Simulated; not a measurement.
Relaxing LiC

**The experiment.** The Crystallography Open Database holds a cell as deposited of orthorhombic LiC (space group Immm), temperature not stated (1999): axes, shortest first, 3.652, 4.831, 5.434 Å, 11.98 Å³/atom.

Method: PBE, scalar-relativistic; no spin polarisation; PAW, 420 eV, Γ-centred 12×12×12 mesh, 0.05 eV Gaussian smearing; PAW files: the program's generated set soft_2.

The chain of runs began from a cell as deposited in COD, expanded in volume.

Starting cell, 1 % over the database's volume:

```xyz
4
Lattice="-1.8321 2.4236 2.7262 1.8321 -2.4236 2.7262 1.8321 2.4236 -2.7262" Properties=species:S:1:pos:R:3 pbc="T T T"
Li    0.0000    2.4236    1.2868
Li    1.8321    0.0000    1.4394
C     0.0000    0.6151    0.0000
C     0.0000    4.2321    0.0000
```

The steps in volume:

| run | level | k-mesh | kind | V (Å³/atom) | P (GPa) | E − E(final) (meV/atom) | gap on the mesh (eV) |
| --- | --- | --- | --- | --- | --- | --- | --- |
| 1 | PBE | 12×12×12 | cell and atoms relaxed | 11.76 | 0.0 | 0.0 | 3.31 |

The cell is relaxed to zero pressure at this level.

The final structure (symmetry read at 0.01 Å). The structure is orthorhombic, space group Immm (No. 71). Conventional cell: a = 3.629 Å, b = 4.830 Å, c = 5.369 Å, α = 90.00°, β = 90.00°, γ = 90.00°. Li (site symmetry mm2) is surrounded by 6 C at 2.20 to 2.38 Å. C (site symmetry m2m) has 1 C at 1.26 Å as nearest neighbours. (Neighbours are counted to 15 % beyond the shortest distance.)

```json
{"atom": "Li", "site": "4j", "symmetry": "mm2", "x": "0.5000", "y": "0.0000", "z": "0.7380"}
{"atom": "C", "site": "4g", "symmetry": "m2m", "x": "0.5000", "y": "0.6302", "z": "0.5000"}
```

- At the final geometry the gap, band path included, is 3.31 eV.
- The equation of state gives B0 = 40 GPa and B0′ = 4.0.
- Against the elements' standard states, run alike and uncorrected, the formation energy is 0.00 eV/atom.
- The runs in the table took roughly 1.1 core-minutes.

**Why it comes out so.**

Within 0.6 eV of the edges the projected states are 79 % C 2p at the top of the valence band and 97 % C 2p at the bottom of the conduction band. Both edges lie on the same element, as in covalent crystals with bonding and antibonding bands.

**Comparison.** The computed cell (3.629, 4.830, 5.369 Å, 11.76 Å³/atom) differs from the database's by −1.8 % in volume, about −0.6 % in length. The axes miss by −0.6 %, −0.0 %, −1.2 %. PBE more often overestimates volumes; a smaller cell is partly the thermal expansion and zero-point motion that the static lattice lacks, roughly 2.6 to 6.6 % in volume at 300 K (room temperature assumed) by Grüneisen's rule, γ·3k_BT/(B0·V0) with γ of 1 to 2.5.

Kohn–Sham gaps of semilocal functionals lie under measured ones, often by a third or more.

Hardware used for the timed run behind this: 4 threads of Arm Neoverse V2. The host was shared with other jobs. The program was a development build.
